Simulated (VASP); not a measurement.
# WO3 (Pm-3m) in VASP: settings compared, part 2 of 2

VASP 6.6.1. The steps go on from the part before.

## (5) Equation of state, PBEsol, 14.06 Å³/atom (volume scaled by 1.02)

The input, INCAR:

```
  ALGO = Normal
  EDIFF = 1E-7
  ENCUT = 520
  GGA = PS
  ISIF = 2
  ISMEAR = -1
  LASPH = T
  LCHARG = F
  LREAL = F
  LWAVE = F
  NBANDS = 24
  NELM = 80
  PREC = Accurate
  SIGMA = 0.05
```

The input, KPOINTS:

```
k-points
0
Gamma
  7 7 7
```

The input, POSCAR:

```
WO3
1.0
    3.8314121386      0.0000000000      0.0000000000
    0.0000000000      3.8314121386      0.0000000000
    0.0000000000      0.0000000000      3.8314121386
W O
1 3
Direct
    0.0000000000      0.0000000000      0.0000000000
    0.5000000000      0.0000000000      0.0000000000
    0.0000000000      0.5000000000      0.0000000000
    0.0000000000      0.0000000000      0.5000000000
```

Started as:

```sh
> cat potpaw_PBE.64/W_sv/POTCAR potpaw_PBE.64/O/POTCAR > POTCAR
> mpirun -np 1 vasp_std > vasp.out
```

It took 14 s on 1 thread of Intel Xeon Platinum 8488C (Sapphire Rapids), shared host; peak memory 0.17 GiB.

The run converged. Its results:

```
Free energy            : -37.9689 eV
Pressure               : -4.3 GPa
Band gap on the k mesh : 0.59 eV, indirect (least direct gap 1.58 eV)
```

Caveat: the PAW data sets were made with another functional, which shifts forces and pressure a little; spin-orbit coupling is left out, which moves the levels of the heavy elements; an odd mesh through Γ misses points on the zone boundary, where band edges often lie.

## (6) Equation of state, PBEsol, 14.34 Å³/atom (volume scaled by 1.04)

INCAR is that of step 5.

KPOINTS is that of step 5.

The input, POSCAR:

```
WO3
1.0
    3.8562921353      0.0000000000      0.0000000000
    0.0000000000      3.8562921353      0.0000000000
    0.0000000000      0.0000000000      3.8562921353
W O
1 3
Direct
    0.0000000000      0.0000000000      0.0000000000
    0.5000000000      0.0000000000      0.0000000000
    0.0000000000      0.5000000000      0.0000000000
    0.0000000000      0.0000000000      0.5000000000
```

Potentials or basis: VASP PAW PBE potentials, release 64 (W_sv, O).

Started as:

```sh
> cat potpaw_PBE.64/W_sv/POTCAR potpaw_PBE.64/O/POTCAR > POTCAR
> mpirun -np 1 vasp_std > vasp.out
```

Wall time 19 s (1 thread of Intel Xeon Platinum 8488C (Sapphire Rapids), shared host); peak memory 0.18 GiB.

The run converged. Its results:

| Property | Result |
| --- | --- |
| Free energy | -37.9260 eV |
| Pressure | -8.5 GPa |
| Band gap on the k mesh | 0.56 eV, indirect (least direct gap 1.55 eV) |

Caveat: the PAW data sets were made with another functional, which shifts forces and pressure a little; spin-orbit coupling is left out, which moves the levels of the heavy elements; an odd mesh through Γ misses points on the zone boundary, where band edges often lie.

## (7) Equation of state, PBEsol, 14.61 Å³/atom (volume scaled by 1.06)

INCAR is that of step 6.

KPOINTS is that of step 6.

The input, POSCAR:

```
WO3
1.0
    3.8808551679      0.0000000000      0.0000000000
    0.0000000000      3.8808551679      0.0000000000
    0.0000000000      0.0000000000      3.8808551679
W O
1 3
Direct
    0.0000000000      0.0000000000      0.0000000000
    0.5000000000      0.0000000000      0.0000000000
    0.0000000000      0.5000000000      0.0000000000
    0.0000000000      0.0000000000      0.5000000000
```

Started as:

```sh
> cat potpaw_PBE.64/W_sv/POTCAR potpaw_PBE.64/O/POTCAR > POTCAR
> mpirun -np 1 vasp_std > vasp.out
```

Wall time 19 s (1 thread of Intel Xeon Platinum 8488C (Sapphire Rapids), shared host); peak memory 0.18 GiB.

It converged, with:

| Property | Result |
| --- | --- |
| Free energy | -37.8558 eV |
| Pressure | -12.3 GPa |
| Band gap on the k mesh | 0.54 eV, indirect (least direct gap 1.51 eV) |

Caveat: the PAW data sets were made with another functional, which shifts forces and pressure a little; spin-orbit coupling is left out, which moves the levels of the heavy elements; an odd mesh through Γ misses points on the zone boundary, where band edges often lie.

## (8) Equation of state, PBEsol

This step only gathers the single runs of the series.

Results:

| Item | Value |
| --- | --- |
| Equilibrium volume | 13.82 Å³/atom |
| Bulk modulus | 246 GPa |
| Pressure derivative of the bulk modulus | 4.5 |

Energy against volume, from the lowest point:
```
volume (Å³/atom)  energy (meV/atom)
          12.958              46.42
          13.234              20.67
          13.510               5.54
          13.785               0.00
          14.061               3.02
          14.337              13.75
          14.612              31.31
```

Caveat: the PAW data sets were made with another functional, which shifts forces and pressure a little. Spin-orbit coupling is left out, which matters for the levels of W.

## (9) Equation of state, PBE, 12.96 Å³/atom (volume scaled by 0.94)

The input, INCAR:

```
ALGO = Normal ; EDIFF = 1E-7
ENCUT = 520 ; GGA = PE
ISIF = 2 ; ISMEAR = -1
LASPH = T ; LCHARG = F
LREAL = F ; LWAVE = F
NBANDS = 24 ; NELM = 80
PREC = Accurate ; SIGMA = 0.05
```

KPOINTS is that of step 7.

The input, POSCAR:

```
WO3
1.0
    3.7285053000      0.0000000000      0.0000000000
    0.0000000000      3.7285053000      0.0000000000
    0.0000000000      0.0000000000      3.7285053000
W O
1 3
Direct
    0.0000000000      0.0000000000      0.0000000000
    0.5000000000      0.0000000000      0.0000000000
    0.0000000000      0.5000000000      0.0000000000
    0.0000000000      0.0000000000      0.5000000000
```

Potentials or basis: VASP PAW PBE potentials, release 64 (W_sv, O).

Started as:

```sh
> cat potpaw_PBE.64/W_sv/POTCAR potpaw_PBE.64/O/POTCAR > POTCAR
> mpirun -np 1 vasp_std > vasp.out
```

Wall time 16 s (1 thread of AMD EPYC 9R45 (Zen 5), shared host); peak memory 0.13 GiB.

Results (log left out):

* Free energy: -36.0231 eV
* Pressure: 23.6 GPa
* Band gap on the k mesh: 0.78 eV, indirect (least direct gap 1.79 eV)

Caveat: spin-orbit coupling is left out, which moves the levels of the heavy elements; an odd mesh through Γ misses points on the zone boundary, where band edges often lie.

## (10) Equation of state, PBE, 13.23 Å³/atom (volume scaled by 0.96)

The input, INCAR:

```
ALGO = Normal ; EDIFF = 1E-7
ENCUT = 520 ; GGA = PE
ISIF = 2 ; ISMEAR = -1
LASPH = True ; LCHARG = False
LREAL = False ; LWAVE = False
NBANDS = 24 ; NELM = 80
PREC = Accurate ; SIGMA = 0.05
```

KPOINTS is that of step 9.

The input, POSCAR:

```
WO3
1.0
    3.7547632447      0.0000000000      0.0000000000
    0.0000000000      3.7547632447      0.0000000000
    0.0000000000      0.0000000000      3.7547632447
W O
1 3
Direct
    0.0000000000      0.0000000000      0.0000000000
    0.5000000000      0.0000000000      0.0000000000
    0.0000000000      0.5000000000      0.0000000000
    0.0000000000      0.0000000000      0.5000000000
```

Started as:

```sh
> cat potpaw_PBE.64/W_sv/POTCAR potpaw_PBE.64/O/POTCAR > POTCAR
> mpirun -np 1 vasp_std > vasp.out
```

Run time: 17 s. Hardware: 1 thread of AMD EPYC 9R45 (Zen 5), shared host; peak memory 0.13 GiB.

Results (log left out):

| Property | Result |
| --- | --- |
| Free energy | -36.1636 eV |
| Pressure | 16.9 GPa |
| Band gap on the k mesh | 0.75 eV, indirect (least direct gap 1.76 eV) |

Caveat: spin-orbit coupling is left out, which moves the levels of the heavy elements; an odd mesh through Γ misses points on the zone boundary, where band edges often lie.

## (11) Equation of state, PBE, 13.51 Å³/atom (volume scaled by 0.98)

The input, INCAR:

```
  PREC = Accurate
  ENCUT = 520
  EDIFF = 1E-7
  ISMEAR = -1
  SIGMA = 0.05
  LREAL = False
  LASPH = True
  NELM = 60
  ALGO = Normal
  ISIF = 2
  LWAVE = False
  LCHARG = False
  GGA = PE
  NBANDS = 24
```

The input, KPOINTS:

```
regular mesh
0
Gamma
  7 7 7
```

The input, POSCAR:

```
WO3
1.0
    3.7806589820      0.0000000000      0.0000000000
    0.0000000000      3.7806589820      0.0000000000
    0.0000000000      0.0000000000      3.7806589820
W O
1 3
Direct
    0.0000000000      0.0000000000      0.0000000000
    0.5000000000      0.0000000000      0.0000000000
    0.0000000000      0.5000000000      0.0000000000
    0.0000000000      0.0000000000      0.5000000000
```

Started as:

```sh
> cat potpaw_PBE.64/W_sv/POTCAR potpaw_PBE.64/O/POTCAR > POTCAR
> mpirun -np 1 vasp_std > vasp.out
```

It took 17 s on 1 thread of AMD EPYC 9R45 (Zen 5), shared host; peak memory 0.13 GiB.

Results (log left out):

```yaml
Free_energy: -36.2602 eV
Pressure: 10.8 GPa
Band_gap_on_the_k_mesh: 0.72 eV, indirect (least direct gap 1.72 eV)
```

Caveat: spin-orbit coupling is left out, which moves the levels of the heavy elements; an odd mesh through Γ misses points on the zone boundary, where band edges often lie.

## (12) Equation of state, PBE, 14.06 Å³/atom (volume scaled by 1.02)

The input, INCAR:

```
SYSTEM = WO3
  PREC = Accurate
  ENCUT = 520
  EDIFF = 1E-7
  ISMEAR = -1
  SIGMA = 0.05
  LREAL = .False.
  LASPH = .True.
  NELM = 100
  ALGO = Normal
  ISIF = 2
  LWAVE = .False.
  LCHARG = .False.
  GGA = PE
  NBANDS = 24
```

The input, KPOINTS:

```
Automatic mesh
0
Gamma
  7 7 7
  0 0 0
```

The input, POSCAR:

```
WO3
1.0
    3.8314121386      0.0000000000      0.0000000000
    0.0000000000      3.8314121386      0.0000000000
    0.0000000000      0.0000000000      3.8314121386
W O
1 3
Direct
    0.0000000000      0.0000000000      0.0000000000
    0.5000000000      0.0000000000      0.0000000000
    0.0000000000      0.5000000000      0.0000000000
    0.0000000000      0.0000000000      0.5000000000
```

Potentials or basis: VASP PAW PBE potentials, release 64 (W_sv, O).

Started as:

```sh
> cat potpaw_PBE.64/W_sv/POTCAR potpaw_PBE.64/O/POTCAR > POTCAR
> mpirun -np 1 vasp_std > vasp.out
```

It took 16 s on 1 thread of AMD EPYC 9R45 (Zen 5), shared host; peak memory 0.13 GiB.

It converged, with:

```
Free energy            : -36.3393 eV
Pressure               : 0.5 GPa
Band gap on the k mesh : 0.66 eV, indirect (least direct gap 1.65 eV)
```

Caveat: spin-orbit coupling is left out, which moves the levels of the heavy elements; an odd mesh through Γ misses points on the zone boundary, where band edges often lie.

## (13) Equation of state, PBE, 14.34 Å³/atom (volume scaled by 1.04)

The input, INCAR:

```
PREC = Accurate
ENCUT = 520
EDIFF = 1E-7
ISMEAR = -1
SIGMA = 0.05
LREAL = False
LASPH = True
NELM = 80
ALGO = Normal
ISIF = 2
LWAVE = False
LCHARG = False
GGA = PE
NBANDS = 24
```

The input, KPOINTS:

```
Automatic mesh
0
Gamma
  7 7 7
```

The input, POSCAR:

```
WO3
1.0
    3.8562921353      0.0000000000      0.0000000000
    0.0000000000      3.8562921353      0.0000000000
    0.0000000000      0.0000000000      3.8562921353
W O
1 3
Direct
    0.0000000000      0.0000000000      0.0000000000
    0.5000000000      0.0000000000      0.0000000000
    0.0000000000      0.5000000000      0.0000000000
    0.0000000000      0.0000000000      0.5000000000
```

Started as:

```sh
> cat potpaw_PBE.64/W_sv/POTCAR potpaw_PBE.64/O/POTCAR > POTCAR
> mpirun -np 1 vasp_std > vasp.out
```

Wall time 23 s (1 thread of AMD EPYC 9R45 (Zen 5), shared host); peak memory 0.14 GiB.

It converged, with:

- Free energy: -36.3293 eV
- Pressure: -3.8 GPa
- Band gap on the k mesh: 0.63 eV, indirect (least direct gap 1.61 eV)

Caveat: spin-orbit coupling is left out, which moves the levels of the heavy elements; an odd mesh through Γ misses points on the zone boundary, where band edges often lie.

## (14) Equation of state, PBE, 14.61 Å³/atom (volume scaled by 1.06)

The input, INCAR:

```
  PREC = Accurate
  ENCUT = 520
  EDIFF = 1E-7
  ISMEAR = -1
  SIGMA = 0.05
  LREAL = F
  LASPH = T
  NELM = 60
  ALGO = Normal
  ISIF = 2
  LWAVE = F
  LCHARG = F
  GGA = PE
  NBANDS = 24
```

The input, KPOINTS:

```
regular mesh
0
Gamma
  7 7 7
```

The input, POSCAR:

```
WO3
1.0
    3.8808551679      0.0000000000      0.0000000000
    0.0000000000      3.8808551679      0.0000000000
    0.0000000000      0.0000000000      3.8808551679
W O
1 3
Direct
    0.0000000000      0.0000000000      0.0000000000
    0.5000000000      0.0000000000      0.0000000000
    0.0000000000      0.5000000000      0.0000000000
    0.0000000000      0.0000000000      0.5000000000
```

Started as:

```sh
> cat potpaw_PBE.64/W_sv/POTCAR potpaw_PBE.64/O/POTCAR > POTCAR
> mpirun -np 1 vasp_std > vasp.out
```

Wall time 20 s (1 thread of AMD EPYC 9R45 (Zen 5), shared host); peak memory 0.14 GiB.

It converged, with:

| Property | Result |
| --- | --- |
| Free energy | -36.2910 eV |
| Pressure | -7.7 GPa |
| Band gap on the k mesh | 0.60 eV, indirect (least direct gap 1.57 eV) |

Caveat: spin-orbit coupling is left out, which moves the levels of the heavy elements; an odd mesh through Γ misses points on the zone boundary, where band edges often lie.

## (15) Equation of state, PBE

Potentials or basis: VASP PAW PBE potentials, release 64 (W_sv, O).

This step only gathers the single runs of the series.

Results:

```
Equilibrium volume                      : 14.11 Å³/atom
Bulk modulus                            : 232 GPa
Pressure derivative of the bulk modulus : 4.5
```

Energy against volume, from the lowest point:
```tsv
volume (Å³/atom)	energy (meV/atom)
12.958	79.05
13.234	43.94
13.510	19.77
13.785	5.46
14.061	0.00
14.337	2.50
14.612	12.08
```

Spin-orbit coupling is left out, which matters for the levels of W.
